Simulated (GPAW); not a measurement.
Crystal: BaPbO3.

```xyz
5
Lattice="4.3622 0.0000 0.0000 0.0000 4.3622 0.0000 0.0000 0.0000 4.3622" Properties=species:S:1:pos:R:3 pbc="T T T"
Pb    0.0000    0.0000    0.0000
Ba    2.1811    2.1811    2.1811
O     2.1811    0.0000    0.0000
O     0.0000    0.0000    2.1811
O     0.0000    2.1811    0.0000
```

The cell comes from a database or a generator and needn't be the stable form of this composition.

```yaml
Program: GPAW 26.7.0
Task: single point
Functional: PBEsol
Potentials_or_basis: PAW data sets generated in the run's folder for this functional
Cutoff: 800 eV
Basis: pw
k_mesh: 6 × 6 × 6
Occupations: fermi-dirac, width 0.05 eV
Spin: no spin polarisation
```

On this cell: pressure -5.9 GPa; largest force zero by symmetry; band gap on the k mesh none (metal or under the smearing width).

The same run follows on a disturbed copy (atoms moved at random, drawn with an rms of 0.05 Å):

```
CELL_PARAMETERS angstrom
4.36222 0.00000 0.00000
0.00000 4.36222 0.00000
0.00000 0.00000 4.36222
ATOMIC_POSITIONS crystal
Pb 0.00201 0.00386 0.99666
Ba 0.51332 0.50921 0.50014
O 0.49333 0.99805 0.99093
O 0.00976 0.99956 0.49725
O 0.00121 0.49151 0.00222
```

Question: What does the disturbed cell give?

Answer: The energy (extrapolated to zero smearing) moves by +6.4 meV/atom; pressure -5.6 GPa; largest force 0.668 eV/Å; band gap on the k mesh none (metal or under the smearing width).

Forces on the atoms (eV/Å):
```
Pb  -0.244 -0.461  0.058
Ba  -0.119 -0.038 -0.021
O    0.575 -0.080  0.005
O   -0.114 -0.082 -0.026
O   -0.097  0.661 -0.017
```

Stress tensor (GPa, compression positive):
```
-5.66 -0.01  0.02
-0.01 -5.38  0.03
 0.02  0.03 -5.79
```

Run times: of two timed runs behind this (PBEsol single point; inputs of 5 atoms), the shorter took 55 s of wall time and the longer 5.3 min, on one thread of Arm Neoverse V2. The hosts were shared with other jobs, which can slow a run.
